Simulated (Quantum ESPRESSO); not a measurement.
# Pa (I4/mmm) in Quantum ESPRESSO: equation of state

Aim: energy against volume of Pa in PBE, for its equilibrium volume and stiffness.

Everything below comes from runs of Quantum ESPRESSO 7.5. Logs are shortened: lines on timing, memory, paths and dates and some standing lists are left out, and cuts for length are marked.

## Step 1: Starting point

It takes space group I4/mmm (No. 139, tetragonal). Conventional cell: a = 3.925 Å, b = 3.925 Å, c = 3.238 Å, α = 90.00°, β = 90.00°, γ = 90.00°. Pa (site symmetry 4/mmm) is surrounded by 10 Pa at 3.21 to 3.24 Å.

## Step 2: Single point, PBE, 23.94 Å³/atom

Contents of pw.in:

```
&CONTROL
  calculation = 'scf'
  prefix = 'pwscf'
  outdir = './tmp'
  pseudo_dir = './pseudo'
  tprnfor = .true.
  tstress = .true.
  disk_io = 'nowf'
/
&SYSTEM
  ibrav = 0
  nat = 1
  ntyp = 1
  ecutwfc = 82
  nbnd = 18
  occupations = 'smearing'
  smearing = 'fd'
  degauss = 0.00367493
/
&ELECTRONS
  conv_thr = 2d-10
  electron_maxstep = 120
  mixing_beta = 0.5
/
ATOMIC_SPECIES
Pa   231.0359 Pa.upf
CELL_PARAMETERS angstrom
  -1.9359764783    1.9359764783    1.5971189393
   1.9359764783   -1.9359764783    1.5971189393
   1.9359764783    1.9359764783   -1.5971189393
ATOMIC_POSITIONS crystal
Pa     0.0000000000    0.0000000000    0.0000000000
K_POINTS automatic
11 11 11 0 0 0
```

Potentials or basis: unnamed-code NC SR PBE actinides with PseudoDojo.

Run with:

```console
$ OMP_NUM_THREADS=1 pw.x -in pw.in > pw.out
```

pw.out:

```text
[... set-up lines left out ...]
     Self-consistent Calculation

     iteration #  1     ecut=    82.00 Ry     beta= 0.50
     Davidson diagonalization with overlap
     ethr =  1.00E-02,  avg # of iterations =  2.0

     total energy              =    -386.52701640 Ry
     estimated scf accuracy    <       0.40041971 Ry

     iteration #  2     ecut=    82.00 Ry     beta= 0.50
     Davidson diagonalization with overlap
     ethr =  1.74E-03,  avg # of iterations =  2.7

     total energy              =    -386.62720053 Ry
     estimated scf accuracy    <       0.01477425 Ry

     iteration #  3     ecut=    82.00 Ry     beta= 0.50
     Davidson diagonalization with overlap
     ethr =  6.42E-05,  avg # of iterations =  4.9

     total energy              =    -386.63262166 Ry
     estimated scf accuracy    <       0.00052355 Ry

     iteration #  4     ecut=    82.00 Ry     beta= 0.50
     Davidson diagonalization with overlap
     c_bands:  1 eigenvalues not converged
     c_bands:  3 eigenvalues not converged
     c_bands:  1 eigenvalues not converged
     ethr =  2.28E-06,  avg # of iterations =  5.2

     total energy              =    -386.63270081 Ry
     estimated scf accuracy    <       0.00003114 Ry

     iteration #  5     ecut=    82.00 Ry     beta= 0.50
     Davidson diagonalization with overlap
     c_bands:  1 eigenvalues not converged
     ethr =  1.35E-07,  avg # of iterations =  3.0

     total energy              =    -386.63270503 Ry
     estimated scf accuracy    <       0.00000184 Ry

     iteration #  6     ecut=    82.00 Ry     beta= 0.50
     Davidson diagonalization with overlap
     ethr =  7.98E-09,  avg # of iterations =  3.4

     total energy              =    -386.63270535 Ry
     estimated scf accuracy    <       0.00000005 Ry

     iteration #  7     ecut=    82.00 Ry     beta= 0.50
     Davidson diagonalization with overlap
     ethr =  2.38E-10,  avg # of iterations =  4.5

     total energy              =    -386.63270538 Ry
     estimated scf accuracy    <          8.4E-09 Ry

     iteration #  8     ecut=    82.00 Ry     beta= 0.50
     Davidson diagonalization with overlap
     ethr =  3.65E-11,  avg # of iterations =  3.6

     total energy              =    -386.63270538 Ry
     estimated scf accuracy    <          7.8E-10 Ry

     iteration #  9     ecut=    82.00 Ry     beta= 0.50
     Davidson diagonalization with overlap
     ethr =  3.37E-12,  avg # of iterations =  3.8

     total energy              =    -386.63270538 Ry
     estimated scf accuracy    <          2.0E-10 Ry

     iteration # 10     ecut=    82.00 Ry     beta= 0.50
     Davidson diagonalization with overlap
     ethr =  8.79E-13,  avg # of iterations =  3.6

     End of self-consistent calculation

     Number of k-points >= 100: set verbosity='high' to print the bands.

     the Fermi energy is    25.4211 ev

!    total energy              =    -386.63270538 Ry
     estimated scf accuracy    <          2.0E-11 Ry
     smearing contrib. (-TS)   =      -0.00145386 Ry
     internal energy E=F+TS    =    -386.63125152 Ry

     The total energy is F=E-TS. E is the sum of the following terms:
     one-electron contribution =    -133.59569390 Ry
     hartree contribution      =      68.79792551 Ry
     xc contribution           =     -41.71771818 Ry
     ewald contribution        =    -280.11576496 Ry

     convergence has been achieved in  10 iterations

     Forces acting on atoms (cartesian axes, Ry/au):

     atom    1 type  1   force =     0.00000000    0.00000000    0.00000000

     Total force =     0.000000     Total SCF correction =     0.000000

     Computing stress (Cartesian axis) and pressure

          total   stress  (Ry/bohr**3)                   (kbar)     P=       33.37
   0.00029617   0.00000000   0.00000000           43.57        0.00        0.00
   0.00000000   0.00029617   0.00000000            0.00       43.57        0.00
   0.00000000   0.00000000   0.00008829            0.00        0.00       12.99

=------------------------------------------------------------------------------=
   JOB DONE.
=------------------------------------------------------------------------------=
```

It took 50 s on 1 thread of Intel Xeon 6975P-C (Granite Rapids), shared host; peak memory 0.14 GiB.

Results:

* Free energy: -5260.4059 eV
* Pressure: 3.3 GPa
* Band gap on the k mesh: none (metal or under the smearing width)

Caveat: spin-orbit coupling is left out, which moves the levels of the heavy elements.

## Step 3: Single point, PBE, 24.44 Å³/atom

pw.in: that of step 2 with these lines changed.

```diff
@@ -27,5 +27,5 @@
 CELL_PARAMETERS angstrom
-  -1.9359764783    1.9359764783    1.5971189393
-   1.9359764783   -1.9359764783    1.5971189393
-   1.9359764783    1.9359764783   -1.5971189393
+  -1.9493284622    1.9493284622    1.6081339008
+   1.9493284622   -1.9493284622    1.6081339008
+   1.9493284622    1.9493284622   -1.6081339008
 ATOMIC_POSITIONS crystal
```

Potentials or basis: unnamed-code NC SR PBE actinides with PseudoDojo.

Run with:

```console
$ OMP_NUM_THREADS=1 pw.x -in pw.in > pw.out
```

Run time: 46 s. Hardware: 1 thread of Intel Xeon 6975P-C (Granite Rapids), shared host; peak memory 0.13 GiB.

The run converged. Its results:

* Free energy: -5260.4129 eV
* Pressure: 1.2 GPa
* Band gap on the k mesh: none (metal or under the smearing width)

Caveat: spin-orbit coupling is left out, which moves the levels of the heavy elements.

## Step 4: Single point, PBE, 24.94 Å³/atom

pw.in: that of step 3 with these lines changed.

```diff
@@ -27,5 +27,5 @@
 CELL_PARAMETERS angstrom
-  -1.9493284622    1.9493284622    1.6081339008
-   1.9493284622   -1.9493284622    1.6081339008
-   1.9493284622    1.9493284622   -1.6081339008
+  -1.9625000000    1.9625000000    1.6190000000
+   1.9625000000   -1.9625000000    1.6190000000
+   1.9625000000    1.9625000000   -1.6190000000
 ATOMIC_POSITIONS crystal
```

Run with:

```console
$ OMP_NUM_THREADS=1 pw.x -in pw.in > pw.out
```

Run time: 50 s. Hardware: 1 thread of Intel Xeon 6975P-C (Granite Rapids), shared host; peak memory 0.14 GiB.

The run converged. Its results:

* Free energy: -5260.4134 eV
* Pressure: -0.8 GPa
* Band gap on the k mesh: none (metal or under the smearing width)

Caveat: spin-orbit coupling is left out, which moves the levels of the heavy elements.

## Step 5: Single point, PBE, 25.44 Å³/atom

pw.in: that of step 4 with these lines changed.

```diff
@@ -27,5 +27,5 @@
 CELL_PARAMETERS angstrom
-  -1.9625000000    1.9625000000    1.6190000000
-   1.9625000000   -1.9625000000    1.6190000000
-   1.9625000000    1.9625000000   -1.6190000000
+  -1.9754970675    1.9754970675    1.6297221668
+   1.9754970675   -1.9754970675    1.6297221668
+   1.9754970675    1.9754970675   -1.6297221668
 ATOMIC_POSITIONS crystal
```

Run with:

```console
$ OMP_NUM_THREADS=1 pw.x -in pw.in > pw.out
```

Run time: 52 s. Hardware: 1 thread of Intel Xeon 6975P-C (Granite Rapids), shared host; peak memory 0.14 GiB.

The run converged. Its results:

| Property | Result |
| --- | --- |
| Free energy | -5260.4080 eV |
| Pressure | -2.6 GPa |
| Band gap on the k mesh | none (metal or under the smearing width) |

Caveat: spin-orbit coupling is left out, which moves the levels of the heavy elements.

## Step 6: Single point, PBE, 25.94 Å³/atom

pw.in: that of step 5 with these lines changed.

```diff
@@ -27,5 +27,5 @@
 CELL_PARAMETERS angstrom
-  -1.9754970675    1.9754970675    1.6297221668
-   1.9754970675   -1.9754970675    1.6297221668
-   1.9754970675    1.9754970675   -1.6297221668
+  -1.9883253300    1.9883253300    1.6403050748
+   1.9883253300   -1.9883253300    1.6403050748
+   1.9883253300    1.9883253300   -1.6403050748
 ATOMIC_POSITIONS crystal
```

Potentials or basis: unnamed-code NC SR PBE actinides with PseudoDojo.

Run with:

```console
$ OMP_NUM_THREADS=1 pw.x -in pw.in > pw.out
```

Wall time 50 s (1 thread of Intel Xeon 6975P-C (Granite Rapids), shared host); peak memory 0.15 GiB.

Results (log left out):

| Item | Value |
| --- | --- |
| Free energy | -5260.3972 eV |
| Pressure | -4.3 GPa |
| Band gap on the k mesh | none (metal or under the smearing width) |

Caveat: spin-orbit coupling is left out, which moves the levels of the heavy elements.

## Step 7: Single point, PBE, 26.44 Å³/atom

pw.in: that of step 6 with these lines changed.

```diff
@@ -27,5 +27,5 @@
 CELL_PARAMETERS angstrom
-  -1.9883253300    1.9883253300    1.6403050748
-   1.9883253300   -1.9883253300    1.6403050748
-   1.9883253300    1.9883253300   -1.6403050748
+  -2.0009901640    2.0009901640    1.6507531595
+   2.0009901640   -2.0009901640    1.6507531595
+   2.0009901640    2.0009901640   -1.6507531595
 ATOMIC_POSITIONS crystal
```

Run with:

```console
$ OMP_NUM_THREADS=1 pw.x -in pw.in > pw.out
```

Wall time 58 s (1 thread of Intel Xeon 6975P-C (Granite Rapids), shared host); peak memory 0.14 GiB.

The run converged. Its results:

```
Free energy            : -5260.3814 eV
Pressure               : -5.8 GPa
Band gap on the k mesh : none (metal or under the smearing width)
```

Caveat: spin-orbit coupling is left out, which moves the levels of the heavy elements.

## Step 8: Equation of state, PBE

No new run: the results of the series are fitted here.

What came out:

| Item | Value |
| --- | --- |
| Equilibrium volume | 24.73 Å³/atom |
| Bulk modulus at fixed shape and positions | 98 GPa |
| Pressure derivative of the bulk modulus | 3.5 |

Energy against volume, from the lowest point:
```
volume (Å³/atom)  energy (meV/atom)
          23.944               7.51
          24.443               0.51
          24.942               0.00
          25.441               5.42
          25.939              16.26
          26.438              32.03
```

Caveat: the cell was scaled at fixed shape and fractional positions, which overstates the stiffness of a crystal with free parameters, most of all of layers and chains; spin-orbit coupling is left out, which moves the levels of the heavy elements.
